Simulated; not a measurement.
Consider a crystal of AlRh in space group P-6m2 (No. 187), with Al on 1a; Rh on 1d. The cell of AlRh is invented: species swapped into a database cell of WN, with Rh on the W sites and Al on the N sites.

These are results of DFT PBE, scalar-relativistic, plane waves, PAW, not measurements. Cutoff 420 eV, Γ-centred mesh, Gaussian smearing, no spin polarisation.

The zero of energy is the elements' standard structures at the same level; no fitted shifts are applied.

Q: Which cell and coordinates does it relax to?

A:

Space group P-6m2 (No. 187). a = 2.941 Å, b = 2.941 Å, c = 3.822 Å, α = 90.00°, β = 90.00°, γ = 120.00°
| atom | site | symmetry | x | y | z |
| --- | --- | --- | --- | --- | --- |
| Al | 1a | -6m2 | 0.0000 | 0.0000 | 0.0000 |
| Rh | 1d | -6m2 | 0.3333 | 0.6667 | 0.5000 |

Al is surrounded by 6 Rh at 2.56 Å and 6 Al at 2.94 Å; Rh is surrounded by 6 Al at 2.56 Å and 6 Rh at 2.94 Å. Another local minimum with the same sites may exist.

Q: And its energy and gap?

A: The formation energy is −0.79 eV/atom and the gap on the 24×24×14 mesh of the 2-atom cell is 0 eV (a metal).

The last run used Gaussian smearing of 0.10 eV. A structure relaxed within its symmetry needn't be a true minimum. Another cell of AlRh relaxed alike, in Pm-3m (a Materials Project cell), lies 288 meV/atom lower, so this cell isn't the stable form at this level.

Wall time of the runs with 2 atoms in the input, where recorded: PBE single point (2 runs), 1.1 to 3.5 s each; PBE cell relaxation (3 runs), 15 s to 1.7 min each. They ran on one thread of Intel Xeon Platinum 8259CL (Skylake/Cascade Lake). Each time covers all that its run computed. The hosts were shared, and the program was a development build.
